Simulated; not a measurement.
# CsHgBr3: response to uniaxial strain along c

The task here is to estimate one member of a computed series from the others.

Method: DFT PBEsol, scalar-relativistic, plane waves, PAW.

3 further runs of the same task are left out: 3 set aside as unsound or not needed.

### The system as given

Symmetry: Pm-3m, No. 221, cubic system. The conventional cell has a = 5.534 Å, b = 5.534 Å, c = 5.534 Å, α = 90.00°, β = 90.00°, γ = 90.00°. Around Cs (site symmetry m-3m) lie 12 Br at 3.91 Å. Hg (site symmetry m-3m) is surrounded by 6 Br at 2.77 Å. Around Br (site symmetry 4/mmm) lie 2 Hg at 2.77 Å and 4 Cs at 3.91 Å.

Structure file:

```
CELL_PARAMETERS angstrom
5.53395 0.00000 0.00000
0.00000 5.53395 0.00000
0.00000 0.00000 5.53395
ATOMIC_POSITIONS crystal
Cs 0.00000 0.00000 0.00000
Hg 0.50000 0.50000 0.50000
Br 0.00000 0.50000 0.50000
Br 0.50000 0.00000 0.50000
Br 0.50000 0.50000 0.00000
```

This cell was relaxed beforehand with the same method: volume 33.89 Å³/atom, gap on the mesh none (metal).

The first run:

Input file input.yaml:

```yaml
crystal:
  lattice:
    - [5.533946564, 0.0, 0.0]
    - [0.0, 5.533946564, 0.0]
    - [0.0, 0.0, 5.533946564]
  atoms:
    - { symbol: Cs, position: [0.0, 0.0, 0.0] }
    - { symbol: Hg, position: [0.5, 0.5, 0.5] }
    - { symbol: Br, position: [0.0, 0.5, 0.5] }
    - { symbol: Br, position: [0.5, 0.0, 0.5] }
    - { symbol: Br, position: [0.5, 0.5, 0.0] }
basis:
  ecutwfc: 420
kpoints:
  mp_grid: { grid: [6, 6, 6] }
hamiltonian:
  xc: pbesol
scf:
  occupations: { method: gaussian, width: 0.1 }
output:
  forces: true
  stress: true
  eigenvalues: true
```

Launch:

```console
dft run input.yaml --threads 1 --pin off --max-ram 2560MiB --backend cpu --events-out ev --progress --plain --runs-dir out
```

Among the steps run: Reference cell for the strains; Strain -1.0 %; Strain +1.0 %; Strain -2.0 %; Strain +2.0 %; Strain -3.0 %; At +3.0 %.

One of the session's tables, all rows but one given; the rest of the session is left out.

Lengths are those of the vectors of the cell that was run; stresses in GPa:

| strain (%) | ΔE (meV/atom) | a (Å) | b (Å) | c (Å) |
| --- | --- | --- | --- | --- |
| -3.0 | 3.7 | 5.584 | 5.584 | 5.368 |
| -2.0 | 1.5 | 5.567 | 5.567 | 5.423 |
| -1.0 | 0.3 | 5.549 | 5.549 | 5.479 |
| +0.0 | 0.0 | 5.534 | 5.534 | 5.534 |
| +1.0 | 0.3 | 5.516 | 5.516 | 5.589 |
| +2.0 | ? | ? | ? | ? |
| +3.0 | 2.8 | 5.487 | 5.487 | 5.700 |

Estimate the missing values for strain (%) = +2.0.

Worked estimate for «ΔE (meV/atom)». A straight line through the neighbours (1.0, 0.3) and (3.0, 2.8) gives 0.3 + (2.8 − 0.3) × (2.0 − 1.0) / (3.0 − 1.0) = 1.6; a parabola fitted to 3 rows on both sides gives 1.2.

As computed: ΔE (meV/atom): 1.3; a (Å): 5.501; b (Å): 5.501; c (Å): 5.645. In «ΔE (meV/atom)» the line misses by +0.3 and the parabola by -0.1.

ΔE is over the unstrained cell. Stress in GPa, positive in compression, on the Cartesian axes of the input. 

Wall-clock times with 5 atoms in the input: PBEsol single point, 6.3 s; PBEsol cell relaxation (7 runs), 17 to 26 s each. They ran on one thread of Arm Neoverse V1 or Intel Xeon 6975P-C (Granite Rapids). This isn't a like-for-like benchmark. The hosts were shared with other jobs. The program was a development build.
